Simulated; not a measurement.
## PbCSNCl, one structure, two calculations

Cell: a measured structure from the Crystallography Open Database (COD) whose atoms were relaxed with PBE, the cell held.

```cif
data_PbCSNCl
_symmetry_space_group_name_H-M 'Pnma'
_symmetry_Int_Tables_number 62
_cell_length_a 10.1660
_cell_length_b 4.2550
_cell_length_c 9.5890
_cell_angle_alpha 90.000
_cell_angle_beta 90.000
_cell_angle_gamma 90.000
loop_
_atom_site_label
_atom_site_type_symbol
_atom_site_symmetry_multiplicity
_atom_site_Wyckoff_symbol
_atom_site_fract_x
_atom_site_fract_y
_atom_site_fract_z
Pb Pb 4 c 0.1928 0.7500 0.0784
C C 4 c 0.9810 0.2500 0.3595
S S 4 c 0.1354 0.2500 0.3098
N N 4 c 0.8700 0.2500 0.3961
Cl Cl 4 c 0.9025 0.7500 0.1043
```

One atom of each set is listed.

First run. The numbers come from a DFT calculation (PBE, plane waves and PAW, scalar-relativistic, 420 eV cutoff, Γ-centred 3×7×3 k-points, Fermi–Dirac smearing 0.02 eV).

```
site  V_zz (10²¹ V/m²)     η
  Pb              5.11  0.32
   C             -2.88  0.17
   S              20.2  0.09
   N             -4.28  0.01
  Cl             -3.29  0.41
```

Second run. The same atoms and settings, except that spin–orbit coupling is included (fully relativistic PAW files).

(1) What does the second run give?

## Answers

(1) 

```
site   V_zz     η  change of V_zz
  Pb   5.47  0.43           +0.36
   C  -2.86  0.17           +0.02
   S  19.98  0.10           -0.26
   N  -4.34  0.02           -0.06
  Cl  -3.52  0.41           -0.23
```

The largest change of V_zz is on Pb, from 5.11 to 5.47. In per cent, |V_zz| changes by +7 on Pb, -1 on C, -1 on S, +1 on N, +7 on Cl (all sites that start above 0.5).

Run times: of two timed runs behind this (inputs of 20 atoms), the shorter needed 5.1 min of wall time and the longer 13 min, on one thread of Arm Neoverse V1. Launch command: `dft run input.yaml --threads 1 --pin off --max-ram 3072MiB --backend cpu --events-out ev --progress --plain --runs-dir out`. The hosts were shared, and the program was a development build.
